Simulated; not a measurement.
**Os: the effect of functional**

Os:

```xyz
2
Lattice="2.7341 0.0000 0.0000 -1.3671 2.3678 0.0000 0.0000 0.0000 4.3197" Properties=species:S:1:pos:R:3 pbc="T T T"
Os    1.3671    0.7893    3.2398
Os    0.0000    1.5785    1.0799
```

Alike in all runs:

```yaml
Program: an electronic-structure code
Task: band structure
Potentials_or_basis: all-electron LAPW, scalar-relativistic
Cutoff: 295 eV (chosen from the basis error)
Basis_error_allowed: 0.001 eV/atom
k_mesh: 11 × 11 × 6
Occupations: fermi-dirac, width 0.05 eV
Spin: no spin polarisation
```

```csv
functional,pressure (GPa)
PBEsol,-2.7
LDA,-8.6
r2SCAN,1.1
PBE,?
```

**Question.** What does the run with functional PBE give?

**Answer.** Pressure 8.8 GPa.

Timing: 4 timed runs behind this (inputs of 2 atoms) needed 30 to 37 s of wall time each, on one thread of Arm Neoverse V2. The hosts were shared, and the program was a development build.
